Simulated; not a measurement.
# Li2S: strain and displacement

```xyz
3
Lattice="0.0000 2.8540 2.8540 2.8540 0.0000 2.8540 2.8540 2.8540 0.0000" Properties=species:S:1:pos:R:3 pbc="T T T"
Li    1.4270    1.4270    1.4270
Li    4.2810    4.2810    4.2810
S     0.0000    0.0000    0.0000
```

Atom numbers follow the list: Li1, Li2, S3.

The geometry is COD entry 1010874, unchecked; take it as a test cell.

Theory: DFT, LDA, all-electron LAPW, scalar-relativistic.

Numerical set-up: a Γ-centred 7×7×7 k mesh, Fermi–Dirac smearing of 0.02 eV, basis error target 1 meV/atom, no spin polarisation.

The unchanged cell is at -2.97 GPa.

Semilocal functionals give too small gaps.

x, y and z are the Cartesian axes of the cell as listed; fractional coordinates follow a strain, and an engineering shear is twice the off-diagonal strain component.

(1) With this change (equal xy, yz and zx engineering shear strains of -2 %), what becomes of the energy and stress and forces and gap?

With equal xy, yz and zx engineering shear strains of -1 %: energy change under 1 meV/atom; stress change (xx, yy, zz, yz, xz, xy) 0.02, 0.02, 0.02, 0.33, 0.33, 0.33 GPa, compression positive; gap on the k mesh 3.32 → 3.30 eV.

(2) With this change (equal xy, yz and zx engineering shear strains of +1 %), what becomes of the energy and stress and gap?

(3) With this change (equal xy, yz and zx engineering shear strains of +2 %), what becomes of the energy and stress and forces and gap?

Answers

(1) Energy change +2 meV/atom; stress change (xx, yy, zz, yz, xz, xy) 0.06, 0.06, 0.06, 0.69, 0.69, 0.69 GPa, compression positive; change of the force on Li1 (0.021, 0.021, 0.021) eV/Å; gap on the k mesh 3.32 → 3.27 eV.

(2) Energy change under 1 meV/atom; stress change (xx, yy, zz, yz, xz, xy) 0.01, 0.01, 0.01, -0.32, -0.32, -0.32 GPa, compression positive; gap on the k mesh 3.32 → 3.31 eV.

(3) Energy change +2 meV/atom; stress change (xx, yy, zz, yz, xz, xy) 0.06, 0.06, 0.06, -0.62, -0.62, -0.62 GPa, compression positive; change of the force on Li2 (0.011, 0.011, 0.011) eV/Å; gap on the k mesh 3.32 → 3.29 eV.

Timing: 5 timed runs behind this (inputs of 3 atoms) needed 4.7 to 6.8 s of wall time each (median 5 s), on one thread of Arm Neoverse V2. Launch command: `dft run input.yaml --threads 1 --pin off --max-ram 4096MiB --backend cpu --events-out ev --progress --plain --runs-dir out`. The hosts were shared, and the program was a development build.
